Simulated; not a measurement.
Input for the program (plane-wave DFT, PAW):

```yaml
crystal:
  lattice:
    - [11.9, 0.0, 0.0]
    - [0.0, 9.3, 0.0]
    - [0.0, 0.0, 5.5510539102]
  atoms:
    - { symbol: "Y", position: [0.3775502814, 0.5, 0.0], spin: 1.5 }
    - { symbol: Te, position: [0.3775502814, 0.5, 0.5], spin: 0.5 }
    - { symbol: Te, position: [0.6224497186, 0.5, 0.0], spin: 0.5 }
    - { symbol: "Y", position: [0.6224497186, 0.5, 0.5], spin: 1.5 }
basis:
  ecutwfc: 420
kpoints:
  mp_grid: { grid: [1, 1, 12] }
hamiltonian:
  xc: pbe
scf:
  occupations: { method: gaussian, width: 0.05 }
output:
  forces: true
  stress: true
  eigenvalues: true
  populations: true
  write_density: true
  write_potential: true
  elf: true
  volumetric_format: npy
magnetization:
  spin_polarized: true
relax:
  adjacent_minimum: "off"
  f_tol: 0.01
  max_steps: 45
  cell: { fix: [a, b, alpha, beta, gamma], stress_tol: 0.03 }
```

Run as
```bash
dft run input.yaml --threads 2 --pin off --max-ram 5120MiB --backend cpu --events-out ev --progress --plain --runs-dir out
```

These are results of DFT PBE, scalar-relativistic, plane waves, PAW, not measurements.

Part of what the program printed, abridged (iterations and final results):

```
SCF iter   1: F=—  HF=-21656.612283 eV  |F-HF|=—  |Δ(HF+E_count)|=         —  Δρ=1.02e-2 (↑7.17e-3 ↓1.02e-2) dr2=5.22e0  dr2_m=1.20e-1  M=1.191 μB ∫|m|=1.218 μB  β_m=0.30  ethr=3.10e-3  ⟨swp⟩=7.2  Hψ=2160  notcnv=0
Mixer restart at iter 1: flushing history
spin=Collinear: Resta preconditioning applied to the charge; magnetization (m = ρ↑ − ρ↓) channel mixes plain (no charge-response kernel on spin).
SCF iter   2: F=—  HF=-21657.254983 eV  |F-HF|=—  |Δ(HF+E_count)|=   6.43e-1  Δρ=7.16e-3 (↑4.77e-3 ↓7.16e-3) dr2=2.08e0  dr2_m=6.74e-2  M=1.214 μB ∫|m|=1.254 μB  β_m=0.56  ethr=3.10e-3  ⟨swp⟩=3.0  Hψ=824  notcnv=0  defer=31
spin=Collinear: LDOS preconditioning applied to the charge; magnetization (m = ρ↑ − ρ↓) channel mixes plain (no charge-response kernel on spin).
SCF iter   3: F=—  HF=-21657.712629 eV  |F-HF|=—  |Δ(HF+E_count)|=   4.58e-1  Δρ=1.56e-3 (↑1.48e-3 ↓1.56e-3) dr2=4.53e-2  dr2_m=4.54e-3  M=1.303 μB ∫|m|=1.369 μB  β_m=0.61  ethr=3.10e-3  ⟨swp⟩=3.4  Hψ=774  notcnv=0  defer=31
SCF iter   4: F=—  HF=-21657.750421 eV  |F-HF|=—  |Δ(HF+E_count)|=         —  Δρ=1.02e-3 (↑1.02e-3 ↓5.92e-4) dr2=1.27e-2  dr2_m=1.79e-3  M=1.318 μB ∫|m|=1.399 μB  β_m=0.61  ethr=8.40e-5  ⟨swp⟩=3.6  Hψ=1138  notcnv=0  defer=28
SCF iter   5: F=—  HF=-21657.762894 eV  |F-HF|=—  |Δ(HF+E_count)|=   1.25e-2  Δρ=7.03e-4 (↑7.03e-4 ↓2.70e-4) dr2=3.61e-3  dr2_m=8.12e-4  M=1.357 μB ∫|m|=1.438 μB  β_m=0.81  ethr=2.35e-5  ⟨swp⟩=2.3  Hψ=665  notcnv=0  defer=28
SCF iter   6: F=—  HF=-21657.769136 eV  |F-HF|=—  |Δ(HF+E_count)|=   6.24e-3  Δρ=2.66e-4 (↑2.66e-4 ↓1.33e-4) dr2=1.38e-3  dr2_m=9.88e-5  M=1.413 μB ∫|m|=1.493 μB  β_m=0.90  ethr=6.69e-6  ⟨swp⟩=2.5  Hψ=960  notcnv=0  defer=28
SCF iter   7: F=—  HF=-21657.769720 eV  |F-HF|=—  |Δ(HF+E_count)|=   5.84e-4  Δρ=1.06e-4 (↑1.06e-4 ↓8.43e-5) dr2=3.17e-4  dr2_m=7.94e-6  M=1.437 μB ∫|m|=1.519 μB  β_m=0.87  ethr=2.56e-6  ⟨swp⟩=2.1  Hψ=779  notcnv=0  defer=28
SCF iter   8: F=—  HF=-21657.769742 eV  |F-HF|=—  |Δ(HF+E_count)|=   2.18e-5  Δρ=3.59e-5 (↑3.59e-5 ↓3.22e-5) dr2=3.19e-5  dr2_m=1.35e-6  M=1.443 μB ∫|m|=1.527 μB  β_m=0.86  ethr=5.87e-7  ⟨swp⟩=2.0  Hψ=843  notcnv=0  defer=28
SCF iter   9: F=—  HF=-21657.769785 eV  |F-HF|=—  |Δ(HF+E_count)|=   4.30e-5  Δρ=1.29e-5 (↑1.29e-5 ↓9.27e-6) dr2=2.58e-6  dr2_m=3.25e-7  M=1.448 μB ∫|m|=1.533 μB  β_m=0.90  ethr=5.91e-8  ⟨swp⟩=2.5  Hψ=851  notcnv=0  defer=28
SCF iter  10: F=—  HF=-21657.769789 eV  |F-HF|=—  |Δ(HF+E_count)|=   4.05e-6  Δρ=5.09e-6 (↑4.14e-6 ↓5.09e-6) dr2=5.10e-7  dr2_m=7.02e-8  M=1.449 μB ∫|m|=1.534 μB  β_m=0.94  ethr=4.78e-9  ⟨swp⟩=2.7  Hψ=741  notcnv=0  defer=28
SCF iter  11: F=—  HF=-21657.769790 eV  |F-HF|=—  |Δ(HF+E_count)|=   5.72e-7  Δρ=2.31e-6 (↑1.84e-6 ↓2.31e-6) dr2=8.76e-8  dr2_m=1.77e-8  M=1.450 μB ∫|m|=1.535 μB  β_m=0.97  ethr=9.45e-10  ⟨swp⟩=2.6  Hψ=785  notcnv=0  defer=28
SCF iter  12: F=—  HF=-21657.769790 eV  |F-HF|=—  |Δ(HF+E_count)|=   1.28e-7  Δρ=1.01e-6 (↑6.36e-7 ↓1.01e-6) dr2=1.21e-8  dr2_m=2.36e-9  M=1.451 μB ∫|m|=1.536 μB  β_m=0.99  ethr=1.62e-10  ⟨swp⟩=3.0  Hψ=924  notcnv=0  defer=28
SCF iter  13: F=—  HF=-21657.769790 eV  |F-HF|=—  |Δ(HF+E_count)|=   1.57e-8  Δρ=4.46e-7 (↑4.44e-7 ↓4.46e-7) dr2=5.10e-9  dr2_m=5.27e-10  M=1.451 μB ∫|m|=1.536 μB  β_m=0.87  ethr=2.24e-11  ⟨swp⟩=2.6  Hψ=864  notcnv=0  defer=28
SCF iter  14: F=-21657.769790 eV  HF=-21657.769790 eV  |F-HF|=2.73e-10  |Δ(HF+E_count)|=   2.07e-9  Δρ=1.20e-7 (↑1.20e-7 ↓9.85e-8) dr2=3.14e-10  dr2_m=2.21e-11  M=1.451 μB ∫|m|=1.536 μB  ethr=9.45e-12  ⟨swp⟩=15.9  Hψ=3591  notcnv=0
SCF 1 converged in 14 iterations: F = -21657.769790 eV  dr2 = 3.14e-10
relax step   1: F+E_penalty+E_count = -21657.76978966 eV  Δ(F+E_penalty+E_count) = +0.000e0 eV  max|allowed force component| = 1.096e0 eV/Å  Δτ_max = 0.0000 Å  P = +1.251 GPa  Ω = 614.335 Å³  fix = [a, b, alpha, beta, gamma]  reactions: a +0.334, b -0.048 GPa (14 SCF iters, dr2 threshold 1.00e-7 eV, accepted)
Crystal: 4 atoms, lattice volume = 632.410 Å³
Basis set: ecut = 420 eV, 12383 PW (Γ), exchange–correlation on 160×128×80 points (8 copies of the dense FFT grid, shifted against one another)
Initial density: handed on by an earlier stage of this run
Starting moments: Σ|m| = 4 μB on 4 of 4 sites; this step starts from the density that it was given
Initial wavefunctions: those handed on with the density
SCF iter   1: F=—  HF=-21658.378952 eV  |F-HF|=—  |Δ(HF+E_count)|=         —  Δρ=4.35e-3 (↑4.35e-3 ↓4.19e-3) dr2=8.89e-2  dr2_m=8.49e-2  M=1.167 μB ∫|m|=1.289 μB  β_m=0.30  ethr=1.60e-4  ⟨swp⟩=2.2  Hψ=3050  notcnv=0
spin=Collinear: Resta preconditioning applied to the charge; magnetization (m = ρ↑ − ρ↓) channel mixes plain (no charge-response kernel on spin).
SCF iter   2: F=—  HF=-21658.422969 eV  |F-HF|=—  |Δ(HF+E_count)|=   4.40e-2  Δρ=3.11e-3 (↑3.11e-3 ↓3.06e-3) dr2=4.07e-2  dr2_m=4.49e-2  M=1.167 μB ∫|m|=1.272 μB  β_m=0.65  ethr=1.60e-4  ⟨swp⟩=2.5  Hψ=653  notcnv=0
SCF iter   3: F=—  HF=-21658.482595 eV  |F-HF|=—  |Δ(HF+E_count)|=   5.96e-2  Δρ=2.62e-4 (↑2.62e-4 ↓2.57e-4) dr2=6.48e-4  dr2_m=2.64e-4  M=1.166 μB ∫|m|=1.241 μB  β_m=0.71  ethr=7.54e-5  ⟨swp⟩=3.1  Hψ=950  notcnv=0
SCF iter   4: F=—  HF=-21658.483831 eV  |F-HF|=—  |Δ(HF+E_count)|=   1.24e-3  Δρ=7.07e-5 (↑7.07e-5 ↓5.27e-5) dr2=1.07e-4  dr2_m=7.47e-6  M=1.166 μB ∫|m|=1.239 μB  β_m=0.84  ethr=1.20e-6  ⟨swp⟩=2.6  Hψ=907  notcnv=0
SCF iter   5: F=—  HF=-21658.484334 eV  |F-HF|=—  |Δ(HF+E_count)|=   5.03e-4  Δρ=2.03e-5 (↑2.03e-5 ↓1.23e-5) dr2=1.07e-5  dr2_m=5.24e-7  M=1.166 μB ∫|m|=1.239 μB  β_m=0.92  ethr=1.98e-7  ⟨swp⟩=2.9  Hψ=795  notcnv=0
SCF iter   6: F=—  HF=-21658.484359 eV  |F-HF|=—  |Δ(HF+E_count)|=   2.45e-5  Δρ=5.57e-6 (↑5.57e-6 ↓4.59e-6) dr2=1.01e-6  dr2_m=4.08e-8  M=1.166 μB ∫|m|=1.239 μB  β_m=0.96  ethr=1.99e-8  ⟨swp⟩=3.4  Hψ=945  notcnv=0
SCF iter   7: F=-21658.484360 eV  HF=-21658.484360 eV  |F-HF|=4.07e-8  |Δ(HF+E_count)|=   1.68e-6  Δρ=1.36e-6 (↑1.36e-6 ↓1.12e-6) dr2=8.90e-8  dr2_m=1.51e-9  M=1.166 μB ∫|m|=1.239 μB  β_m=0.98  ethr=7.41e-10  ⟨swp⟩=11.9  Hψ=3913  notcnv=0
SCF iter   8: F=-21658.484360 eV  HF=-21658.484360 eV  |F-HF|=2.87e-9  |Δ(HF+E_count)|=   8.32e-9  Δρ=6.38e-7 (↑6.38e-7 ↓4.08e-7) dr2=1.02e-8  dr2_m=1.61e-10  M=1.166 μB ∫|m|=1.239 μB  β_m=0.98  ethr=1.65e-10  ⟨swp⟩=7.2  Hψ=3066  notcnv=0
SCF iter   9: F=-21658.484360 eV  HF=-21658.484360 eV  |F-HF|=1.59e-9  |Δ(HF+E_count)|=   1.05e-8  Δρ=1.21e-7 (↑1.14e-7 ↓1.21e-7) dr2=8.46e-10  dr2_m=6.54e-12  M=1.166 μB ∫|m|=1.239 μB  ethr=1.89e-11  ⟨swp⟩=6.9  Hψ=2885  notcnv=0
SCF 2 converged in 9 iterations: F = -21658.484360 eV  dr2 = 8.46e-10
relax step   2: F+E_penalty+E_count = -21658.48436029 eV  Δ(F+E_penalty+E_count) = -7.146e-1 eV  max|allowed force component| = 7.083e-1 eV/Å  Δτ_max = 0.1950 Å  P = +0.147 GPa  Ω = 632.410 Å³  energy of the carried Pulay correction = -3.152e-4 eV  fix = [a, b, alpha, beta, gamma]  reactions: a -0.198, b -0.038 GPa (9 SCF iters, dr2 threshold 4.00e-7 eV, accepted)
Crystal: 4 atoms, lattice volume = 632.492 Å³
SCF iter   1: F=—  HF=-21658.582520 eV  |F-HF|=—  |Δ(HF+E_count)|=         —  Δρ=5.31e-3 (↑5.31e-3 ↓4.69e-3) dr2=9.80e-2  dr2_m=1.15e-1  M=0.837 μB ∫|m|=0.969 μB  β_m=0.30  ethr=1.78e-4  ⟨swp⟩=1.8  Hψ=2488  notcnv=0
   ...
spin=Collinear: Resta preconditioning applied to the charge; magnetization (m = ρ↑ − ρ↓) channel mixes plain (no charge-response kernel on spin).
SCF iter   2: F=—  HF=-21658.725046 eV  |F-HF|=—  |Δ(HF+E_count)|=   2.49e-4  Δρ=1.13e-4 (↑1.13e-4 ↓8.74e-5) dr2=3.36e-5  dr2_m=4.81e-5  M=0.833 μB ∫|m|=0.900 μB  β_m=0.60  ethr=7.37e-7  ⟨swp⟩=2.7  Hψ=914  notcnv=0
SCF iter   3: F=—  HF=-21658.725101 eV  |F-HF|=—  |Δ(HF+E_count)|=   5.52e-5  Δρ=2.92e-5 (↑2.90e-5 ↓2.92e-5) dr2=3.06e-6  dr2_m=4.27e-6  M=0.833 μB ∫|m|=0.900 μB  β_m=0.68  ethr=6.22e-8  ⟨swp⟩=2.3  Hψ=889  notcnv=0
SCF iter   4: F=—  HF=-21658.725108 eV  |F-HF|=—  |Δ(HF+E_count)|=   7.14e-6  Δρ=5.66e-6 (↑5.66e-6 ↓3.98e-6) dr2=4.31e-7  dr2_m=7.57e-8  M=0.833 μB ∫|m|=0.900 μB  β_m=0.82  ethr=5.67e-9  ⟨swp⟩=2.1  Hψ=827  notcnv=0
SCF iter   5: F=-21658.725109 eV  HF=-21658.725109 eV  |F-HF|=4.34e-9  |Δ(HF+E_count)|=   1.35e-6  Δρ=1.60e-6 (↑1.60e-6 ↓6.23e-7) dr2=3.97e-8  dr2_m=3.56e-9  M=0.833 μB ∫|m|=0.900 μB  β_m=0.91  ethr=6.82e-10  ⟨swp⟩=9.6  Hψ=3534  notcnv=0
SCF iter   6: F=-21658.725109 eV  HF=-21658.725109 eV  |F-HF|=3.63e-9  |Δ(HF+E_count)|=   2.64e-8  Δρ=3.61e-7 (↑3.61e-7 ↓2.27e-7) dr2=2.89e-9  dr2_m=2.10e-10  M=0.833 μB ∫|m|=0.900 μB  ethr=7.35e-11  ⟨swp⟩=7.6  Hψ=3106  notcnv=0
SCF 5 converged in 6 iterations: F = -21658.725109 eV  dr2 = 2.89e-9
relax step   5: F+E_penalty+E_count = -21658.72510918 eV  Δ(F+E_penalty+E_count) = -7.684e-4 eV  max|allowed force component| = 2.260e-2 eV/Å  Δτ_max = 0.0104 Å  P = -0.018 GPa  Ω = 628.951 Å³  energy of the carried Pulay correction = -2.556e-4 eV  fix = [a, b, alpha, beta, gamma]  reactions: a +0.004, b -0.028 GPa (6 SCF iters, dr2 threshold 3.68e-7 eV, accepted)
Crystal: 4 atoms, lattice volume = 628.668 Å³
Basis set: ecut = 420 eV, 12315 PW (Γ), exchange–correlation on 160×128×80 points (8 copies of the dense FFT grid, shifted against one another)
SCF iter   1: F=—  HF=-21658.725178 eV  |F-HF|=—  |Δ(HF+E_count)|=         —  Δρ=1.02e-4 (↑1.02e-4 ↓8.69e-5) dr2=4.37e-5  dr2_m=3.88e-5  M=0.833 μB ∫|m|=0.901 μB  β_m=0.65  ethr=7.07e-8  ⟨swp⟩=3.4  Hψ=2507  notcnv=0
spin=Collinear: Resta preconditioning applied to the charge; magnetization (m = ρ↑ − ρ↓) channel mixes plain (no charge-response kernel on spin).
SCF iter   2: F=—  HF=-21658.725220 eV  |F-HF|=—  |Δ(HF+E_count)|=   4.17e-5  Δρ=3.88e-5 (↑3.82e-5 ↓3.88e-5) dr2=5.66e-6  dr2_m=7.05e-6  M=0.833 μB ∫|m|=0.900 μB  β_m=0.65  ethr=7.07e-8  ⟨swp⟩=2.0  Hψ=688  notcnv=0
SCF iter   3: F=—  HF=-21658.725228 eV  |F-HF|=—  |Δ(HF+E_count)|=   7.87e-6  Δρ=4.72e-6 (↑4.58e-6 ↓4.72e-6) dr2=2.64e-7  dr2_m=9.20e-8  M=0.833 μB ∫|m|=0.900 μB  β_m=0.76  ethr=1.05e-8  ⟨swp⟩=2.0  Hψ=759  notcnv=0
SCF iter   4: F=—  HF=-21658.725228 eV  |F-HF|=—  |Δ(HF+E_count)|=   3.71e-7  Δρ=1.20e-6 (↑1.20e-6 ↓8.53e-7) dr2=3.14e-8  dr2_m=1.85e-9  M=0.833 μB ∫|m|=0.900 μB  β_m=0.83  ethr=4.88e-10  ⟨swp⟩=2.5  Hψ=784  notcnv=0
SCF iter   5: F=-21658.725228 eV  HF=-21658.725228 eV  |F-HF|=2.15e-8  |Δ(HF+E_count)|=  1.89e-10  Δρ=4.31e-7 (↑4.31e-7 ↓3.04e-7) dr2=4.45e-9  dr2_m=2.30e-10  M=0.833 μB ∫|m|=0.900 μB  β_m=0.89  ethr=5.82e-11  ⟨swp⟩=8.9  Hψ=3233  notcnv=0
SCF iter   6: F=-21658.725228 eV  HF=-21658.725228 eV  |F-HF|=1.60e-9  |Δ(HF+E_count)|=   2.38e-8  Δρ=1.52e-7 (↑1.52e-7 ↓1.21e-7) dr2=8.14e-10  dr2_m=2.69e-11  M=0.833 μB ∫|m|=0.900 μB  ethr=8.24e-12  ⟨swp⟩=6.4  Hψ=2825  notcnv=0
SCF 6 converged in 6 iterations: F = -21658.725228 eV  dr2 = 8.14e-10
relax step   6: F+E_penalty+E_count = -21658.72522816 eV  Δ(F+E_penalty+E_count) = -1.190e-4 eV  max|allowed force component| = 2.121e-3 eV/Å  Δτ_max = 0.0037 Å  P = -0.008 GPa  Ω = 628.668 Å³  energy of the carried Pulay correction = -2.507e-4 eV  fix = [a, b, alpha, beta, gamma]  reactions: a -0.001, b -0.028 GPa (6 SCF iters, dr2 threshold 3.19e-8 eV, accepted)
Initial wavefunctions: pseudopotential atomic-orbital guess (no wavefunctions were taken with the density)
SCF iter   1: F=—  HF=-21658.721517 eV  |F-HF|=—  |Δ(HF+E_count)|=         —  Δρ=3.85e-5 (↑3.85e-5 ↓3.44e-5) dr2=1.42e-5  dr2_m=4.59e-7  M=0.833 μB ∫|m|=0.900 μB  β_m=0.65  ethr=2.58e-7  ⟨swp⟩=4.0  Hψ=3612  notcnv=0
spin=Collinear: Resta preconditioning applied to the charge; magnetization (m = ρ↑ − ρ↓) channel mixes plain (no charge-response kernel on spin).
SCF iter   2: F=—  HF=-21658.724375 eV  |F-HF|=—  |Δ(HF+E_count)|=   2.86e-3  Δρ=1.50e-5 (↑1.50e-5 ↓1.23e-5) dr2=2.59e-6  dr2_m=1.31e-7  M=0.833 μB ∫|m|=0.900 μB  β_m=0.39  ethr=2.62e-8  ⟨swp⟩=3.6  Hψ=712  notcnv=0
SCF iter   3: F=—  HF=-21658.724560 eV  |F-HF|=—  |Δ(HF+E_count)|=   1.85e-4  Δρ=1.21e-5 (↑1.21e-5 ↓1.10e-5) dr2=1.04e-6  dr2_m=4.57e-8  M=0.833 μB ∫|m|=0.900 μB  β_m=0.70  ethr=4.80e-9  ⟨swp⟩=2.4  Hψ=605  notcnv=0
SCF iter   4: F=—  HF=-21658.725405 eV  |F-HF|=—  |Δ(HF+E_count)|=   8.45e-4  Δρ=3.83e-6 (↑3.83e-6 ↓3.15e-6) dr2=2.22e-7  dr2_m=6.47e-9  M=0.833 μB ∫|m|=0.900 μB  β_m=0.80  ethr=1.93e-9  ⟨swp⟩=3.6  Hψ=775  notcnv=0
SCF iter   5: F=—  HF=-21658.725482 eV  |F-HF|=—  |Δ(HF+E_count)|=   7.67e-5  Δρ=2.20e-6 (↑2.20e-6 ↓1.22e-6) dr2=1.42e-7  dr2_m=4.81e-9  M=0.833 μB ∫|m|=0.900 μB  β_m=0.90  ethr=4.12e-10  ⟨swp⟩=3.6  Hψ=728  notcnv=0
SCF iter   6: F=—  HF=-21658.725499 eV  |F-HF|=—  |Δ(HF+E_count)|=   1.75e-5  Δρ=1.15e-6 (↑1.15e-6 ↓2.63e-7) dr2=6.11e-8  dr2_m=1.89e-9  M=0.833 μB ∫|m|=0.900 μB  β_m=0.88  ethr=2.63e-10  ⟨swp⟩=3.6  Hψ=690  notcnv=0
SCF iter   7: F=—  HF=-21658.725500 eV  |F-HF|=—  |Δ(HF+E_count)|=   5.65e-7  Δρ=5.36e-7 (↑5.36e-7 ↓8.69e-8) dr2=1.60e-8  dr2_m=4.42e-10  M=0.833 μB ∫|m|=0.900 μB  β_m=0.94  ethr=1.13e-10  ⟨swp⟩=2.9  Hψ=627  notcnv=0
SCF iter   8: F=—  HF=-21658.725500 eV  |F-HF|=—  |Δ(HF+E_count)|=   9.29e-8  Δρ=2.83e-7 (↑2.83e-7 ↓4.16e-8) dr2=4.47e-9  dr2_m=1.19e-10  M=0.833 μB ∫|m|=0.900 μB  β_m=0.97  ethr=2.96e-11  ⟨swp⟩=2.6  Hψ=601  notcnv=0
SCF iter   9: F=—  HF=-21658.725500 eV  |F-HF|=—  |Δ(HF+E_count)|=   2.63e-8  Δρ=1.34e-7 (↑1.34e-7 ↓2.22e-8) dr2=9.66e-10  dr2_m=2.59e-11  M=0.833 μB ∫|m|=0.900 μB  β_m=0.98  ethr=8.27e-12  ⟨swp⟩=2.6  Hψ=602  notcnv=0
SCF iter  10: F=—  HF=-21658.725471 eV  |F-HF|=—  |Δ(HF+E_count)|=   2.89e-5  Δρ=3.85e-7 (↑3.85e-7 ↓1.31e-7) dr2=6.03e-9  dr2_m=2.09e-10  M=0.833 μB ∫|m|=0.900 μB  β_m=0.98  ethr=1.79e-12  ⟨swp⟩=5.0  Hψ=1123  notcnv=0
SCF iter  11: F=—  HF=-21658.725471 eV  |F-HF|=—  |Δ(HF+E_count)|=   7.23e-9  Δρ=3.93e-7 (↑3.93e-7 ↓1.34e-7) dr2=6.28e-9  dr2_m=2.17e-10  M=0.833 μB ∫|m|=0.900 μB  β_m=0.99  ethr=1.79e-12  ⟨swp⟩=1.5  Hψ=497  notcnv=0
SCF iter  12: F=—  HF=-21658.725471 eV  |F-HF|=—  |Δ(HF+E_count)|=   8.26e-8  Δρ=3.23e-7 (↑3.23e-7 ↓1.25e-7) dr2=4.07e-9  dr2_m=1.43e-10  M=0.833 μB ∫|m|=0.900 μB  β_m=0.97  ethr=1.79e-12  ⟨swp⟩=2.8  Hψ=630  notcnv=0
SCF iter  13: F=—  HF=-21658.725471 eV  |F-HF|=—  |Δ(HF+E_count)|=   1.35e-8  Δρ=3.25e-7 (↑3.25e-7 ↓1.13e-7) dr2=4.29e-9  dr2_m=1.49e-10  M=0.833 μB ∫|m|=0.900 μB  β_m=0.98  ethr=1.79e-12  ⟨swp⟩=2.7  Hψ=602  notcnv=0
SCF iter  14: F=—  HF=-21658.725471 eV  |F-HF|=—  |Δ(HF+E_count)|=   1.43e-7  Δρ=2.54e-8 (↑2.54e-8 ↓2.04e-8) dr2=2.39e-11  dr2_m=6.14e-13  M=0.833 μB ∫|m|=0.900 μB  β_m=0.89  ethr=1.79e-12  ⟨swp⟩=3.5  Hψ=802  notcnv=0
SCF iter  15: F=—  HF=-21658.725471 eV  |F-HF|=—  |Δ(HF+E_count)|=   2.48e-9  Δρ=4.44e-8 (↑4.44e-8 ↓1.60e-8) dr2=7.86e-11  dr2_m=2.74e-12  M=0.833 μB ∫|m|=0.900 μB  β_m=0.89  ethr=1.00e-12  ⟨swp⟩=2.5  Hψ=594  notcnv=0
SCF iter  16: F=-21658.725471 eV  HF=-21658.725471 eV  |F-HF|=3.49e-10  |Δ(HF+E_count)|=   2.25e-9  Δρ=1.80e-8 (↑1.80e-8 ↓6.23e-9) dr2=1.39e-11  dr2_m=4.38e-13  M=0.833 μB ∫|m|=0.900 μB  ethr=1.00e-12  ⟨swp⟩=5.1  Hψ=2231  notcnv=0
SCF 7 converged in 16 iterations: F = -21658.725471 eV  dr2 = 1.39e-11
WARN: The output density's exchange-correlation potential varies sharply where the density is thin. Do not read a vacuum level from v_tot or v_xc, or from such a field of the output density. On a cell that repeats whose density bears no net charge and no dipole along the vacuum's axis use v_es (v_loc + v_h of the components); under efield.dipole_correction with no amplitude use v_es + v_field, which holds any external_charges[].barrier, or the levels of the report's work_function block, which leave it out; under a non-zero efield.amplitude the vacuum is tilted and has no level; on a cell that repeats and bears such a dipole with no correction it is tilted too, and efield.dipole_correction wi ...
SCF converged after 16 iterations
Magnetization: 0.8332 μB (27.4166 up, 26.5834 down)
Absolute magnetization: 0.9015 μB (∫|ρ↑−ρ↓|, with the PAW one-centre terms)
Spin contamination: 0.0020 ħ² per cell (⟨S²⟩ above its minimum at these occupations)
Per-site moments (μB) at R_I (Å): [(0.13160152, 1.21056675), (-0.00794439, 1.21056675), (-0.00794439, 1.21056675), (0.13160152, 1.21056675)]
Free energy (F): -21658.725471 eV
Harris-Foulkes:  -21658.725471 eV  (|F-HF|=3.49e-10)
Internal energy: -21658.722849 eV  (E = F + TS)
E sigma→0 (E₀):  -21658.724160 eV
Entropy (-TS):   -0.002622 eV (-0.655 meV/atom)
Fermi energy:    -0.314602 eV
--- Per-component energies (eV) ---
  E_band       = -1304.566487
  E_kinetic    = 971.510479
  E_local      = -12040.728160  (includes V_loc(G=0)·N_el)
  E_nonlocal   = -519.405611
  E_hartree    = 5878.459612
  E_xc         = -593.661769
  E_vxc        = -604.192887  (∫ρ·V_xc dr)
  E_paw        = -14976.837115  (= ΣΔE_a)
  E_vpaw       = -868.669319  (= ΣTr[D̂ρ^β])
  E_aug_tail   = -0.000373  (compensation charges beyond the density's cutoff)
  E_ewald      = -378.059912
  E_smearing   = -0.002622  (= −TS)
--- Forces (eV/Å), atoms counted from 1 ---
  atom   1  Y     -0.00032618     0.00000000     0.00000000
  atom   2  Te    -0.00211044     0.00000000     0.00000000
  atom   3  Te     0.00211044     0.00000000     0.00000000
  atom   4  Y      0.00032618     0.00000000     0.00000000
--- Stress (GPa, compression-positive) ---
       -0.001480       0.000000       0.000000
        0.000000      -0.028199       0.000000
        0.000000       0.000000       0.005809
  P = ⅓ Tr σ = -0.0080 GPa (-0.080 kbar)
--- Band table (eV; the first three rows and the last of 14) ---
  k-point 0 ↑: bands = ["-44.3081", "-44.2879", "-37.3362", "-37.3357", "-37.3250", "-37.3236", "-37.3230", "-37.3230", "-37.3189", "-37.3188", "-37.3088", "-37.3081", "-24.5751", "-24.5467", "-24.3079", "-24.2568", "-24.2329", "-24.0894", "-11.8745", "-11.6682", "-3.6152", "-3.4969", "-3.4455", "-3.2254", "-3.0675", "-2.8541", "-0.7766", "-0.7172", "-0.3394", "0.1516", "0.2718", "0.8600", "0.9729", "1.7004", "1.7747"]
  k-point 1 ↑: bands = ["-44.3077", "-44.2882", "-37.3363", "-37.3359", "-37.3250", "-37.3236", "-37.3230", "-37.3230", "-37.3189", "-37.3188", "-37.3088", "-37.3081", "-24.5746", "-24.5471", "-24.3093", "-24.2699", "-24.2187", "-24.0900", "-11.8546", "-11.6557", "-3.8393", "-3.4958", "-3.3232", "-3.2823", "-3.0803", "-2.8820", "-0.7634", "-0.6935", "-0.2709", "0.1647", "0.2771", "0.8631", "1.0235", "1.6636", "1.8036"]
  k-point 2 ↑: bands = ["-44.3066", "-44.2891", "-37.3367", "-37.3363", "-37.3250", "-37.3238", "-37.3230", "-37.3230", "-37.3189", "-37.3188", "-37.3086", "-37.3080", "-24.5730", "-24.5484", "-24.3131", "-24.2883", "-24.1968", "-24.0920", "-11.7989", "-11.6216", "-4.1487", "-3.5907", "-3.4855", "-3.1401", "-3.1142", "-2.9537", "-0.6823", "-0.6259", "-0.0799", "0.2082", "0.2737", "0.8428", "1.1653", "1.5590", "1.9250"]
  k-point 6 ↓: bands = ["-44.2055", "-44.2055", "-37.3394", "-37.3394", "-37.3249", "-37.3249", "-37.3248", "-37.3248", "-37.3209", "-37.3209", "-37.3069", "-37.3069", "-24.3490", "-24.3490", "-24.2630", "-24.2630", "-24.0375", "-24.0375", "-11.5181", "-11.5181", "-4.6968", "-4.6968", "-3.2443", "-3.2443", "-3.1697", "-3.1697", "0.4012", "0.4012", "0.5994", "0.5994", "0.8940", "0.8940", "1.6019", "1.6019", "1.6314"]
--- Relaxed structure (6 steps of the walk, 6 accepted, 1 SCFs on fresh bases) ---
  F+E_penalty+E_count = -21658.72547120 eV   max|allowed force component| = 2.110e-3 eV/Å   (the final SCF, on the basis selected at the relaxed cell)
  cell:  # Å, volume = 628.6680 Å³
    - [11.9, 0.0, 0.0]
    - [0.0, 9.3, 0.0]
    - [0.0, 0.0, 5.68056354]
  atoms:
    - { symbol: Y, position: [0.40706189, 0.5, 0.0] }
    - { symbol: Te, position: [0.34500739, 0.5, 0.5] }
    - { symbol: Te, position: [0.65499260, 0.5, 0.0] }
    - { symbol: Y, position: [0.59293810, 0.5, 0.5] }
--- Löwdin populations: 4 sites ---
  site symbol q [e]    m [muB]
     0      Y     10.5048     0.4252
     1     Te     16.4010    -0.0190
     2     Te     16.4010    -0.0190
     3      Y     10.5048     0.4252
  spilling = 0.003488 (of n_electrons = 54.000000)
```

The relaxation met its thresholds.

The run took 38 s on 2 threads of AMD EPYC 9R45 96-Core Processor (Zen 5), with other jobs on the host, peak memory 1 GiB.

Spin-orbit coupling is left out, which matters for the bands of heavy elements.